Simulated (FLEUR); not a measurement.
# CaSi2 (R-3m) in FLEUR: single point with PBE

Aim: the single point of CaSi2 with PBE.

Program: FLEUR MaX-R8.1 (later development tree). These are calculated values, not measurements. Logs are shortened: lines on timing, memory, paths and dates and some standing lists are left out, and cuts for length are marked.

## 1. The structure

It takes space group R-3m (No. 166, trigonal). The conventional cell has a = 3.838 Å, b = 3.838 Å, c = 15.836 Å, α = 90.00°, β = 90.00°, γ = 120.00°. Around Ca (site symmetry -3m) lie 8 Si at 3.10 to 3.12 Å. Si (site symmetry 3m) has 3 Si at 2.41 Å as nearest neighbours.

The cell is a database's computed one.

## 2. Single point, PBE

inp.xml reads:

```xml
<?xml version="1.0" encoding="UTF-8" standalone="no"?>
<fleurInput fleurInputVersion="0.39">
   <comment>
      CaSi2                                                                                               
   </comment>
   <calculationSetup>
      <cutoffs Kmax="4.05" Gmax="12.6" GmaxXC="12.6" numbands="0"/>
      <scfLoop itmax="60" minDistance="0.00001" maxIterBroyd="15" imix="Anderson" alpha="0.05" precondParam="0.0" spinf="2.0" sdNocoIR="T"/>
      <coreElectrons ctail="T" frcor="F" kcrel="0" coretail_lmax="0"/>
      <xcFunctional name="pbe" relativisticCorrections="F"/>
      <magnetism jspins="1"/>
      <soc l_soc="F" theta="0.0" phi="0.0" spav="F"/>
      <expertModes spex="0" secvar="F"/>
      <geometryOptimization l_f="T" forcealpha="1.0" forcemix="BFGS" epsdisp="0.0005" epsforce="0.0002"/>
      <ldaU l_linMix="F" mixParam="0.05" spinf="1.0"/>
   </calculationSetup>
   <cell>
      <bzIntegration valenceElectrons="34.0" mode="hist" fermiSmearingEnergy="0.00183747">
         <kPointListSelection listName="default-1"/>
         <!-- k-points included here -->
         <xi:include xmlns:xi="http://www.w3.org/2001/XInclude" href="kpts.xml"> </xi:include>
      </bzIntegration>
      <!-- symmetry operations included here -->
      <xi:include xmlns:xi="http://www.w3.org/2001/XInclude" href="sym.xml"> </xi:include>
      <bulkLattice scale="1.0">
         <bravaisMatrix>
            <row-1>    3.6266314849405181     2.0938366640811226     9.9749444635392415</row-1>
            <row-2>   -3.6266314849405181     2.0938366640811226     9.9749444635392415</row-2>
            <row-3>    0.0000000000000000    -4.1876733281622451     9.9749444635392415</row-3>
         </bravaisMatrix>
      </bulkLattice>
   </cell>
   <atomSpecies>
      <species name="Calcium (Ca)" element="Ca" atomicNumber="20">
         <mtSphere radius="2.66" gridPoints="879" logIncrement="0.014"/>
         <atomicCutoffs lmax="11" lnonsphr="8"/>
         <electronConfig flipSpins="F">
            <coreConfig>(1s1/2) (2s1/2) (2p1/2) (2p3/2)</coreConfig>
            <valenceConfig>(3s1/2) (3p1/2) (3p3/2) (4s1/2)</valenceConfig>
         </electronConfig>
         <energyParameters s="4" p="3" d="3" f="4"/>
         <lo type="SCLO" l="0" n="3" eDeriv="0"/>
         <lo type="HELO" l="1" n="4" eDeriv="0"/>
         <lo type="HELO" l="1" n="4" eDeriv="1"/>
         <lo type="SCLO" l="2" n="3" eDeriv="2"/>
         <lo type="SCLO" l="3" n="4" eDeriv="2"/>
      </species>
      <species name="Silicon (Si)" element="Si" atomicNumber="14">
         <mtSphere radius="2.05" gridPoints="697" logIncrement="0.016"/>
         <atomicCutoffs lmax="8" lnonsphr="6"/>
         <electronConfig flipSpins="F">
            <coreConfig>(1s1/2)</coreConfig>
            <valenceConfig>(2s1/2) (2p1/2) (2p3/2) (3s1/2) (3p1/2) (3p3/2)</valenceConfig>
            <stateOccupation state="(3p1/2)" spinUp="0.333333" spinDown="0.333333"/>
            <stateOccupation state="(3p3/2)" spinUp="0.666667" spinDown="0.666667"/>
         </electronConfig>
         <energyParameters s="3" p="3" d="3" f="4"/>
         <lo type="SCLO" l="0" n="2" eDeriv="0"/>
         <lo type="SCLO" l="1" n="2" eDeriv="0"/>
         <lo type="SCLO" l="2" n="3" eDeriv="2"/>
         <lo type="SCLO" l="3" n="4" eDeriv="2"/>
      </species>
   </atomSpecies>
   <atomGroups>
      <atomGroup species="Calcium (Ca)">
         <relPos label="                   1">.0000000000 .0000000000 .0000000000</relPos>
         <force calculate="T" relaxXYZ="TTT"/>
      </atomGroup>
      <atomGroup species="Silicon (Si)">
         <relPos label="                   2">.1968395500 .1968395500 .1968395500</relPos>
         <relPos label="                   3">-.1968395500 -.1968395500 -.1968395500</relPos>
         <force calculate="T" relaxXYZ="TTT"/>
      </atomGroup>
   </atomGroups>
   <output dos="F" band="F" slice="F">
      <checks vchk="F" cdinf="F"/>
      <bandDOS minEnergy="-.5*Htr" maxEnergy="0.5*Htr" sigma="0.015" storeEVData="T"/>
      <vacuumDOS vacdos="F" integ="F" star="F" nstars="0" locx1="0.0" locy1="0.0" locx2="0.0" locy2="0.0" nstm="0" tworkf="0.0"/>
      <unfoldingBand unfoldBand="F" supercellX="1" supercellY="1" supercellZ="1"/>
      <plotting iplot="0" polar="F">
         <plot TwoD="T" vec1="  1.0  0.0  0.0" vec2="  0.0  1.0  0.0" vec3="  0.0  0.0  1.0" zero="  0.0  0.0  0.0" file="plot"/>
      </plotting>
      <chargeDensitySlicing numkpt="0" minEigenval="0.0" maxEigenval="0.0" nnne="0" pallst="F"/>
      <specialOutput eonly="F"/>
      <moessbauerParams electricFieldGradient="T" isomerShift="T" coreHyperfine="T" valenceHyperfine="T"/>
      <magneticCircularDichroism mcd="F" energyLo="-10.0" energyUp="0.0"/>
   </output>
  <!-- We include the file relax.xml here to enable relaxations (see documentation) -->
  <xi:include xmlns:xi="http://www.w3.org/2001/XInclude" href="relax.xml"> <xi:fallback/> </xi:include>
</fleurInput>
```

crystal.txt reads:

```
CaSi2
&input cartesian=F /
1.9191307342  1.1080106460  5.2785132902
-1.9191307342  1.1080106460  5.2785132902
0.0000000000  -2.2160212920  5.2785132902
1.8897261246
1.0 1.0 1.0

3
20 0.0000000000  0.0000000000  0.0000000000
14 0.1968395500  0.1968395500  0.1968395500
14 0.8031604500  0.8031604500  0.8031604500

&kpt div1=8 div2=8 div3=8 gamma=T /
```

Potentials or basis: all-electron, FLAPW.

The run is started by

```bash
> inpgen -f crystal.txt -profile fastHighL
> # inp.xml edited to the form shown
> fleur_MPI
```

Log:

```text
Welcome to FLEUR        (www.flapw.de)
      MaX-Release 8.1          (www.max-centre.eu)

 ========== k-point set info ==========
 Selected k-point list: default-1
 k-point list type: mesh
 8 x 8 x 8
 Number of k points: 65

 ------------Calculation Setup---------------------------
 Number of MPI-tasks      :            1
 Number of PE/node        :            1
 Number of OMP-threads    :            1
 Most efficient MPI parallelization for:
           1           5          13          65
 Additional eigenvalue parallelization possible
 Number of basis functions:          628
 Approximate size of matrices (H+S) per k-point:         0.006 GB
 --------------------------------------------------------
 Iteration:     1   Distance:       5.53964934 me/bohr^3
 Iteration:     2   Distance:       5.17714898 me/bohr^3
 Iteration:     3   Distance:       2.09012546 me/bohr^3
 Iteration:     4   Distance:       1.41623856 me/bohr^3
 Iteration:     5   Distance:       0.67013971 me/bohr^3
 Iteration:     6   Distance:       0.13366937 me/bohr^3
 Iteration:     7   Distance:       0.12229798 me/bohr^3
 Iteration:     8   Distance:       0.01191190 me/bohr^3
 Iteration:     9   Distance:       0.00688211 me/bohr^3
 Iteration:    10   Distance:       0.00251862 me/bohr^3
 Iteration:    11   Distance:       0.00103053 me/bohr^3
 Iteration:    12   Distance:       0.00036126 me/bohr^3
 Iteration:    13   Distance:       0.00007352 me/bohr^3
 Iteration:    14   Distance:       0.00006775 me/bohr^3
 Iteration:    15   Distance:       0.00000899 me/bohr^3
 Reset of history

 ********************************************************************
 Run finished successfully
 Stop message:
   Structural relaxation: new displacements generated
 ********************************************************************
```

out.xml (last iteration):

```text
<iteration numberForCurrentRun="   16" overallNumber="   16">
         <energyParameters units="Htr">
            <atomicEP atomType="1" spin="1" branch="4s" branchLowest="-1.25" branchHighest="1.88" value="0.2287937241"/>
            <atomicEP atomType="1" spin="1" branch="3p" branchLowest="-11.84" branchHighest="-0.52" value="-0.5798086017"/>
            <atomicEP atomType="1" spin="1" branch="3d" branchLowest="-9.99" branchHighest="0.60" value="0.3344544507"/>
            <atomicEP atomType="1" spin="1" branch="4f" branchLowest="-9.99" branchHighest="2.51" value="0.5978981132"/>
            <loAtomicEP atomType="1" spin="1" branch="3s" branchLowest="-14.77" branchHighest="-1.25" value="-1.2812255594"/>
            <heloAtomicEP atomType="1" spin="1" branch="4p" branchLowest="1.51" branchHighest="1.51" value="1.5084323620"/>
            <heloAtomicEP atomType="1" spin="1" branch="4p" branchLowest="1.51" branchHighest="1.51" value="1.5084323620"/>
            <loAtomicEP atomType="1" spin="1" branch="3d" branchLowest="-9.99" branchHighest="0.60" value="0.3342997157"/>
            <loAtomicEP atomType="1" spin="1" branch="4f" branchLowest="-9.99" branchHighest="2.51" value="0.5979001232"/>
            <atomicEP atomType="2" spin="1" branch="3s" branchLowest="-4.69" branchHighest="1.30" value="-0.1418888542"/>
            <atomicEP atomType="2" spin="1" branch="3p" branchLowest="-3.08" branchHighest="1.78" value="0.0349451342"/>
            <atomicEP atomType="2" spin="1" branch="3d" branchLowest="-9.99" branchHighest="2.13" value="0.2239255700"/>
            <atomicEP atomType="2" spin="1" branch="4f" branchLowest="-9.99" branchHighest="4.49" value="0.3904090878"/>
            <loAtomicEP atomType="2" spin="1" branch="2s" branchLowest="-65.19" branchHighest="-4.69" value="-4.6967933962"/>
            <loAtomicEP atomType="2" spin="1" branch="2p" branchLowest="-9.99" branchHighest="-3.08" value="-3.0812178499"/>
            <loAtomicEP atomType="2" spin="1" branch="3d" branchLowest="-9.99" branchHighest="2.13" value="0.2239260448"/>
            <loAtomicEP atomType="2" spin="1" branch="4f" branchLowest="-9.99" branchHighest="4.49" value="0.3904134272"/>
         </energyParameters>
         <eigenvalues>
            <eigenvaluesAt spin="1" ikpt="1" k_x="0.00000000" k_y="0.00000000" k_z="0.00000000">
                      -4.6968700881       -4.6967249400       -3.0817472813       -3.0817472813       -3.0812929723
                      -3.0812929723       -3.0803395499       -3.0802346160       -1.2816481305       -0.5848457446
                      -0.5828566020       -0.5828566020       -0.1851532185        0.0698608175        0.1400050142
                       0.1902413866        0.1902413866        0.2977794998        0.3351109142        0.3351109142
                       0.3351180609        0.3351180609        0.3825723548        0.3997161340        0.3997161340
                       0.4824815260        0.4859748106
            </eigenvaluesAt>
            <eigenvaluesAt spin="1" ikpt="2" k_x="0.00000000" k_y="0.00000000" k_z="0.12500000">
                      -4.6968648201       -4.6967297410       -3.0817511829       -3.0817346984       -3.0813069533
                      -3.0812850450       -3.0803322468       -3.0802348333       -1.2815797791       -0.5847133250
                      -0.5836533137       -0.5830387777       -0.1779995290        0.0684040341        0.1484642032
                       0.1516323368        0.1789854606        0.3063142525        0.3200547643        0.3280492538
                       0.3516693021        0.3714377912        0.3788525143        0.3862322972        0.3980303900
                       0.4463685518        0.4797052296
            </eigenvaluesAt>
            <eigenvaluesAt spin="1" ikpt="3" k_x="0.00000000" k_y="0.00000000" k_z="0.25000000">
                      -4.6968513084       -4.6967432058       -3.0817627819       -3.0817018138       -3.0813525042
                      -3.0812734303       -3.0803119412       -3.0802383837       -1.2814146212       -0.5855561538
                      -0.5843920142       -0.5834776490       -0.1571915199        0.0486598383        0.1106761904
                       0.1583098220        0.1702506440        0.2694159307        0.2925058953        0.3399808766
                       0.3429273077        0.3827495211        0.3949921158        0.4109296141        0.4228426339
[... 18 lines left out ...]
            </mtCharges>
            <spinDependentCharge spin="1" total="34.0000000" interstitial="5.7950116" mtSpheres="28.2049884"/>
            <totalCharge value="34.0000000000"/>
         </valenceDensity>
         <coreStates atomType="     1" atomicNumber=" 20" spin="1" kinEnergy="    640.9590570823" eigValSum="   -389.9114428964" lostElectrons=" 0.000000">
            <state n="1" l="0" j="0.5" energy="-144.6666881063" weight="1.0000000000"/>
            <state n="2" l="0" j="0.5" energy="-14.7666186897" weight="1.0000000000"/>
            <state n="2" l="1" j="0.5" energy="-11.9311568908" weight="1.0000000000"/>
            <state n="2" l="1" j="1.5" energy="-11.7956288807" weight="2.0000000000"/>
         </coreStates>
         <coreStates atomType="     2" atomicNumber=" 14" spin="1" kinEnergy="    185.6358406487" eigValSum="   -130.3822037221" lostElectrons=" 0.000000">
            <state n="1" l="0" j="0.5" energy="-65.1911018611" weight="1.0000000000"/>
         </coreStates>
         <allElectronCharges>
            <spinDependentCharge spin="1" total="48.0000000" interstitial="5.7950116" mtSpheres="42.2049884"/>
            <totalCharge value="47.9999999993"/>
         </allElectronCharges>
         <moessbauerParams unitsHFF="kG" unitsIS="e/bohr^3" unitsEFG="Htr/bohr^2">
            <coreIsomerShift atomType="1" isTotal="6118.11902">
               <shell n="1" l="0" isomerShift="5639.45440"/>
               <shell n="2" l="0" isomerShift="477.24770"/>
               <shell n="2" l="1" isomerShift="1.41692"/>
            </coreIsomerShift>
            <coreIsomerShift atomType="2" isTotal="1776.18483">
               <shell n="1" l="0" isomerShift="1776.18483"/>
            </coreIsomerShift>
            <isomerShift atomType="1" nucleusRadius="0.0000808" averageDensity="6180.35830"/>
            <isomerShift atomType="2" nucleusRadius="0.0000718" averageDensity="1909.49529"/>
            <electricFieldGradient atomType="1" VXX="0.07144" VYY="0.07144" VZZ="-0.14289" asymParam="0.00000">
            </electricFieldGradient>
            <electricFieldGradient atomType="2" VXX="0.12821" VYY="0.12821" VZZ="-0.25642" asymParam="0.00000">
            </electricFieldGradient>
         </moessbauerParams>
         <totalEnergy                                    value="    -1260.5126898421" units="Htr">
            <sumOfEigenvalues                            value="     -711.9045189187">
               <coreElectrons value="-650.6758503407"/>
               <valenceElectrons value="-61.2286685780"/>
            </sumOfEigenvalues>
            <densityCoulombPotentialIntegral value="-1878.5012859062"/>
            <densityEffectivePotentialIntegral value="-1979.2738762863"/>
            <chargeDenXCDenIntegral value="-77.9479047773"/>
            <FockExchangeEnergyValence value="0.0000000000"/>
            <FockExchangeEnergyCore value="0.0000000000"/>
            <atomTypeDependentContributions atomType="1">
               <electronNucleiInteractionDifferentMTs value="805.2452127688"/>
               <MadelungTerm value="-7.4519437423"/>
            </atomTypeDependentContributions>
            <atomTypeDependentContributions atomType="2">
               <electronNucleiInteractionDifferentMTs value="682.4951851929"/>
               <MadelungTerm value="-15.4911577752"/>
            </atomTypeDependentContributions>
            <tkbTimesEntropy value="0.0002511683"/>
            <freeEnergy value="-1260.5129410103"/>
            <extrapolationTo0K value="-1260.5128154262"/>
         </totalEnergy>
         <totalForcesOnRepresentativeAtoms units="Htr/bohr">
            <forceTotal atomType="1" x="0.000000" y="0.000000" z="0.000000" F_x="0.00000000" F_y="0.00000000" F_z="0.00000000"/>
            <forceTotal atomType="2" x="0.000000" y="0.000000" z="5.890391" F_x="0.00000000" F_y="0.00000000" F_z="0.00200850"/>
         </totalForcesOnRepresentativeAtoms>
      </iteration>
```

Run time: 3.7 min. Hardware: 1 thread of Arm Neoverse V1, shared host; peak memory 0.09 GiB.

Results:

* Free energy: -34300.3045 eV
* Largest force: 0.103 eV/Å
* Band gap on the k mesh: none (metal or under the smearing width)
* Valence electrons inside the program's atomic spheres: Ca 8.50; Si 9.85 (radii Ca 2.66, Si 2.05 bohr)

Forces in eV/Å, atoms in the order of the input:
```
Ca   0.000  0.000  0.000
Si   0.000  0.000  0.103
Si   0.000  0.000 -0.103
```

Core levels (eV from the Fermi level):
```csv
atom,levels
1 Ca,"1s1/2 -3942.8, 2s1/2 -408.0, 2p1/2 -330.9, 2p3/2 -327.2"
2 Si,1s1/2 -1780.1
3 Si,1s1/2 -1780.1
```
